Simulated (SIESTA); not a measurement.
Crystal: SbSI.

```xyz
12
Lattice="8.4900 0.0000 0.0000 0.0000 4.1600 0.0000 0.0000 0.0000 10.1000" Properties=species:S:1:pos:R:3 pbc="T T T"
I     8.3627    3.1200    6.8175
I     0.1273    1.0400    3.2825
I     4.1177    3.1200    8.3325
I     4.3723    1.0400    1.7675
Sb    3.2432    3.1200    3.7370
Sb    5.2468    1.0400    6.3630
Sb    7.4882    3.1200    1.3130
Sb    1.0018    1.0400    8.7870
S     5.6459    3.1200    4.4440
S     2.8442    1.0400    5.6560
S     1.4009    3.1200    0.6060
S     7.0892    1.0400    9.4940
```

Base run:

```yaml
Program: SIESTA 5.4.2
Functional: LDA
Potentials_or_basis: PseudoDojo 0.4 standard (LDA files)
Basis: DZP (energy shift 0.003 Ry; two zetas on semicore shells)
Grid_cutoff: 500 Ry
Energy_shift: 0.003 Ry
k_mesh: 3 × 7 × 3
Occupations: fermi-dirac, width 0.05 eV
Spin: no spin polarisation
```

Its results: band gap on the k mesh 1.45 eV, indirect (least direct gap 1.47 eV); pressure -2.7 GPa; largest force 0.892 eV/Å.

Problem. The run is repeated on the same cell with these changes: functional from LDA to PBEsol; potentials or basis from PseudoDojo 0.4 standard (LDA files) to PseudoDojo 0.4 standard (PBEsol files). What comes out?

Solution. Band gap on the k mesh 1.50 eV, indirect (least direct gap 1.52 eV); pressure -1.4 GPa; largest force 0.867 eV/Å.

Caveats: spin-orbit coupling is left out, which moves the levels of the heavy elements; the basis of atomic orbitals isn't converged, which shifts pressures, moduli and gaps.

Wall time of the runs with 12 atoms in the input: LDA band structure, 2.2 min; PBEsol band structure, 2.7 min. They ran on one thread of Intel Xeon Platinum 8488C (Sapphire Rapids). Launch command: `siesta < SbSI.fdf > SbSI.out 2>&1`. The times give a sense of scale, and aren't a controlled comparison. The hosts were shared with other jobs.
